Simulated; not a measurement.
# C on an In site in In2O3

All numbers are calculated (PBE, collinear spin where a state has unpaired electrons to hold, no spin-orbit coupling; PAW set soft_2, 420 eV, k-mesh 2×2×2 shifted by half a step), not measured.

The relaxed host crystal (Kohn–Sham gap 0.96 eV over the whole zone):

```
CELL_PARAMETERS angstrom
2.78762 1.60943 4.91903
-2.78762 1.60943 4.91903
0.00000 -3.21886 4.91903
ATOMIC_POSITIONS crystal
In 0.64280 0.64280 0.64280
In 0.85720 0.85720 0.85720
In 0.35720 0.35720 0.35720
In 0.14280 0.14280 0.14280
O 0.04657 0.75000 0.45343
O 0.75000 0.45343 0.04657
O 0.45343 0.04657 0.75000
O 0.95343 0.25000 0.54657
O 0.54657 0.95343 0.25000
O 0.25000 0.54657 0.95343
```

Supercell of 40 atoms, rows of the matrix [[-1,1,1],[1,-1,1],[1,1,-1]] times the cell vectors; C on an In site at (0.643, 0.643, 0.643) in fractions of the cell above. Atoms are relaxed at the host's cell; charged cells sit in a uniform background.

Nearest atoms to the C atom: in the perfect crystal O 2.16 Å, O 2.16 Å, O 2.16 Å, O 2.29 Å, O 2.29 Å, O 2.29 Å; charge +1: O 1.31 Å, O 1.31 Å, O 1.31 Å; charge 0: O 1.31 Å, O 1.31 Å, O 1.31 Å.

The largest move of an atom from its ideal place is 0.9 Å at charge +1, 0.9 Å at charge 0, so the cell rearranged and didn't merely relax.

| charge | moment of the cell (μB) | moment on C (μB) | gap of the cell on the mesh (eV) | carriers |
| --- | --- | --- | --- | --- |
| +1 | 0.00 | 0.00 | 1.97 | none in the bands |
| 0 | 0.14 | 0.00 | 0.00 | in a band of the host or near its edge |

On this mesh the host's own supercell has a gap of 2.39 eV.

At charge 0 a carrier lies in a band of the host or at its edge (levels aligned by the semicore states), so it isn't shown to be bound to the defect (semilocal functionals spread carriers too far and can miss a bound one), and no level is taken from that state.

No formation energy is given, since the neutral cell holds a carrier in a band.

Caveats: at charge 0: the odd electron ends without a moment, so a state with one unpaired electron may lie lower; semilocal functionals make gaps too small, which shifts levels too; small supercell, so energies and levels can be off by tenths of an eV; the atoms kept the symmetry of the start, so a distorted state could lie lower.

Run times: 6 of the runs behind this took 4.2 s to 5 min of wall time each (median 35 s), on 8 threads of Arm Neoverse V1. For example: PBE single point (40 atoms), 4.2 s; PBE cell relaxation (10 atoms), 17 s; PBE phonon run, 2.6 min; PBE relaxation (2 runs, 40 atoms), 54 s to 5 min each. Launch command: `dft run input.yaml --threads 8 --pin off --max-ram 16384MiB --backend cpu --events-out ev --progress --plain --runs-dir out`. Each time covers all that its run computed. The machines were shared with other jobs. The program was a development build.
